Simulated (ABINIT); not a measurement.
# TiSe2: single point with LDA

Crystal: TiSe2.

```xyz
3
Lattice="3.5360 0.0000 0.0000 -1.7680 3.0623 0.0000 0.0000 0.0000 6.0040" Properties=species:S:1:pos:R:3 pbc="T T T"
Se    1.7680    1.0208    4.4718
Se    0.0000    2.0415    1.5322
Ti    0.0000    0.0000    0.0000
```

```
Program             : ABINIT 10.8.3 (patched build)
Task                : single point
Functional          : LDA
Potentials or basis : PseudoDojo NC SR LDA v0.4.1 standard
Cutoff              : 1061 eV
k mesh              : 7 × 7 × 4
Occupations         : fermi-dirac, width 0.05 eV
Spin                : no spin polarisation
```

- Pressure: -5.3 GPa
- Largest force: 0.272 eV/Å
- Band gap on the k mesh: none (metal or under the smearing width)
- Valence electrons inside the program's atomic spheres: Se 13.26; Ti 9.46

Forces on the atoms (eV/Å):
```
Se   0.000  0.000  0.272
Se   0.000  0.000 -0.272
Ti   0.000  0.000  0.000
```

Stress tensor (GPa, compression positive):
```
-5.72  0.00  0.00
 0.00 -5.72  0.00
 0.00  0.00 -4.46
```

Levels at points of the mesh, in eV from the Fermi level:
```csv
k point,band 20,band 21,band 22,band 23,band 24,band 25
"(0.00, 0.00, 0.00)",0.21,0.44,0.44,0.49,0.49,0.61
"(0.00, 0.00, 0.50)",-2.24,0.27,0.27,0.42,0.42,1.19
```

Wall time 2.6 min on 1 thread of Arm Neoverse V1, with other jobs on the host, peak memory 0.13 GiB.
